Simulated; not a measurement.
# Zr2O (P312): electronic heat capacity and spin susceptibility from the density of states

Level of theory: DFT r2SCAN, scalar-relativistic, plane waves, PAW.

Settings: cutoff 500 eV, Γ-centred mesh 6×6×4 on the computed 18-atom cell, Gaussian smearing of 0.10 eV; no spin polarisation.

Relaxed cell: P312, a = 5.653 Å, b = 5.653 Å, c = 10.420 Å, α = 90.00°, β = 90.00°, γ = 120.00°, 18 atoms in the primitive cell. Whether it is the stable form of this composition wasn't checked.

The density of states at the Fermi level is 7.461 states/eV in the cell of 18 atoms (6 formula units; both spins, tetrahedra on a 9×9×6 mesh). Averaged over bins of 0.1 eV the density runs from 4.0 to 9.2 states/eV within 0.2 eV of the Fermi level, so the figure hangs on the exact place of that level.

Q: What Sommerfeld coefficient and Pauli susceptibility does this give?

A: Per formula unit N(E_F) = 1.244 states/eV. γ = (π²/3) k_B² N(E_F) N_A = 2.357 mJ/(mol K²) per state/eV, so γ = 2.9 mJ/(mol K²), a mole of formula units. χ_P = μ_B² N(E_F) N_A = 3.23×10⁻⁵ emu/mol per state/eV gives 4.0×10⁻⁵ emu/mol. This is the bare band result: a measured γ of the same phase is as a rule larger by a factor 1 + λ from phonons and spin fluctuations, the spin part of χ is larger by the Stoner factor, and a measured χ also holds orbital and core terms. N(E_F) at one energy is sensitive to the mesh where the density of states has sharp peaks.

Cost: 1 run of about 7.9 core-minutes, on Oxide Virtual Turin-like Processor (Zen 5) (shared hosts).